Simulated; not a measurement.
## Gradients around a point defect in CO2 with fluorine replacing O

Defect: fluorine replacing O, cell charge +1, 24 atoms; a supercell of CO2 (space group Cmce) built from a computed structure from the Materials Project (it need not be an observed phase), with the ions relaxed around the defect (PBE).

```cif
data_C8O15F
_symmetry_space_group_name_H-M 'Cm'
_symmetry_Int_Tables_number 8
_cell_length_a 9.5495
_cell_length_b 10.5436
_cell_length_c 8.1357
_cell_angle_alpha 90.000
_cell_angle_beta 125.937
_cell_angle_gamma 90.000
loop_
_atom_site_label
_atom_site_type_symbol
_atom_site_symmetry_multiplicity
_atom_site_Wyckoff_symbol
_atom_site_fract_x
_atom_site_fract_y
_atom_site_fract_z
C1 C 4 b 0.2507 0.7477 0.0026
C3 C 2 a 0.4957 0.0000 0.9849
C4 C 2 a 0.0006 0.0000 0.0062
C5 C 2 a 0.9979 0.0000 0.5084
C6 C 2 a 0.5035 0.0000 0.4909
C7 C 4 b 0.7493 0.7515 0.5002
F F 2 a 0.6397 0.0000 0.1413
O10 O 2 a 0.1511 0.0000 0.0967
O11 O 4 b 0.3901 0.7890 0.0855
O13 O 2 a 0.3603 0.0000 0.8412
O14 O 2 a 0.8499 0.0000 0.9157
O15 O 4 b 0.1109 0.7063 0.9197
O17 O 2 a 0.0006 0.0000 0.6539
O18 O 2 a 0.4373 0.0000 0.5743
O19 O 4 b 0.7107 0.7351 0.6109
O21 O 2 a 0.9943 0.0000 0.3622
O22 O 2 a 0.5699 0.0000 0.4076
O23 O 4 b 0.7879 0.7682 0.3895
```

One atom of each set is listed; the run and its k-mesh use a cell of 24 atoms with edges of 8.14, 8.14, 8.44 Å.

The numbers come from a DFT calculation (PBE, plane waves and PAW, scalar-relativistic, 420 eV cutoff, Γ-centred 4×4×4 k-points, Fermi–Dirac smearing 0.01 eV, cell charge +1).

C_Q = eQV_zz/h, which is 24.18 MHz for Q = 1 b and V_zz = 10²¹ V/m²; η = (V_xx − V_yy)/V_zz.

Moments used: Q(17O) = -25.58 mb. A dash for C_Q marks nuclei without such a moment.

The last gradient column comes from a run on the pure host: its own cell of 6 atoms at the same lattice, PBE, 9×9×5 k-points, ions relaxed with PBE. Small differences can come from the two k-meshes.

(1) What gradients do the nuclei at and around the defect feel?

Results:

(1) The run is not spin-polarised.

```tsv
site	atoms alike	distance (Å)	to the next image (Å)	V_zz (10²¹ V/m²)	η	C_Q (MHz)	V_zz (η) in the pure host
F	1	0.00	7.11	27.0	0.01	–	O 7.17 (0.03)
C3	1	1.21	6.79	-1.63	0.06	–	-2.92 (0.02)
O13	1	2.33	5.81	1.47	0.34	-0.906	7.17 (0.03)
O22	1	2.61	5.60	7.34	0.02	-4.54	7.17 (0.03)
O15	2	2.73	5.26	7.47	0.15	-4.62	7.17 (0.03)
O21	1	2.75	5.68	7.17	0.08	-4.43	7.17 (0.03)
C4	1	4.19	5.39	-2.95	0.02	–	-2.92 (0.02)
O10	1	4.46	5.11	7.04	0.08	-4.36	7.17 (0.03)
```

The nearest sites are listed, then the nearest (where missing) and the farthest of each element: 8 of 18 sites, with |V_zz| up to 7.24 on the others.

Against the pure host, among the host's own atoms, the gradient tensor moves most on O13 at 2.33 Å, by 5.84 along its most changed direction (V_zz from 7.17 to 1.47); on O10, the farthest listed (4.46 Å), it moves by 1.43.

The impurity has 1 C at 1.21 Å.

The defect repeats with the cell of 24 atoms, so it feels its images, and small values of η can come from their arrangement. The relaxation keeps the site symmetry m of the start, so the impurity can move only within its mirror plane; a start off the site could end lower. A uniform background compensates the cell's charge.

Of two timed runs behind this (inputs of 6 to 24 atoms), the shorter took 20 s of wall time and the longer 5.7 min, on one thread of Arm Neoverse V1 or Arm Neoverse V2. Launch command: `dft run input.yaml --threads 1 --pin off --max-ram 3072MiB --backend cpu --events-out ev --progress --plain --runs-dir out`. The machines were shared, so the times are rough. The program was a development build.
